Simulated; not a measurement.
# RbCl (Pm-3m), a film clamped to a substrate

All numbers below come from DFT r2SCAN, scalar-relativistic, plane waves, PAW. Settings: plane waves to 500 eV, k-mesh 6×6×6 (Γ-centred), Gaussian smearing 0.05 eV. No spin polarisation. Energies are free energies at this smearing, counted from the undisturbed cell; pressure is positive in compression.

Reference structure (as given, not relaxed at this level; it stands at -0.1 GPa; this CsCl-type form isn't the usual structure):

```xyz
2
Lattice="3.9360 0.0000 0.0000 0.0000 3.9360 0.0000 0.0000 0.0000 3.9360" Properties=species:S:1:pos:R:3 pbc="T T T"
Rb    0.0000    0.0000    0.0000
Cl    1.9680    1.9680    1.9680
```

The cell (2 atoms, V0 = 60.98 Å³) is strained by p along both x and y and by q along z, fractional coordinates fixed. τp = (1/V0) ∂E/∂p = (σxx + σyy)(1 + p)(1 + q) and τq = (1/V0) ∂E/∂q = σzz(1 + p)², with tension positive.

| p | q | ΔE (meV/atom) | τp (GPa) | τq (GPa) |
| --- | --- | --- | --- | --- |
| 0.000 | 0.000 | 0.00 | 0.10 | 0.05 |
| -0.030 | 0.000 | 9.18 | -3.45 | -0.58 |
| 0.030 | 0.000 | 8.99 | 2.94 | 0.43 |
| 0.000 | -0.030 | 3.69 | -0.46 | -1.38 |
| 0.000 | 0.030 | 3.95 | 0.54 | 1.31 |

Q: Get the second derivatives of the energy density.

A: Central differences give A = ∂τp/∂p = 107 GPa (C11 + C22 + 2 C12), C = ∂τq/∂q = 45 GPa (C33) and the cross term B = ∂τq/∂p = 17.0 GPa (C13 + C23); ∂τp/∂q = 16.7 GPa must equal B, and any difference shows higher-order terms. Steps this large leave an error of some per cent of A or C in all of these, which can swamp a small B. The ions are clamped. In a cubic crystal C11 = C = 45, C12 = B/2 = 8.5 GPa and A should be 2(C11 + C12) = 106 GPa; the bulk modulus is (C11 + 2 C12)/3 = 20.6 GPa.

Q: A film of this crystal grows with z along the normal on a substrate that imposes p. How does its thickness respond, and what does the misfit cost?

A: Count p and q from the stress-free cell. A free surface needs τq = 0, so q = −(B/C) p = -0.38 p. The energy density left is (A − B²/C) p²/2 = M p², with the biaxial modulus M = 50 GPa; a misfit of 1 % costs 0.95 meV/atom, against 1.01 meV/atom if the thickness were held.

At p = -0.030 the energies along q are 16.9 (q = -0.030), 11.9 (q = -0.015), 9.2 (q = 0.000), 8.5 (q = 0.015), 9.9 (q = 0.030) meV/atom.

Q: Does the linear rule hold at this misfit?

A: A parabola through the lowest point and its neighbours has its minimum at q = 0.012, 8.5 meV/atom. With the stress left in the starting cell, τp0 and τq0, linear elasticity gives q = −(τq0 + Bp)/C = 0.010 and E = V0(τp0 p + τq0 q + Ap²/2 + Bpq + Cq²/2)/N = 8.1 meV/atom. The two agree within a tenth in energy.

Cost: 13 of the runs behind this (r2SCAN single point; inputs of 2 atoms) needed 3.2 to 5.9 s of wall time each (median 5.6 s), on one thread (processor not recorded). Launch command: `dft run input.yaml --threads 1 --pin off --max-ram 1228MiB --backend cpu --events-out ev --progress --plain --runs-dir out`. The program was a development build.
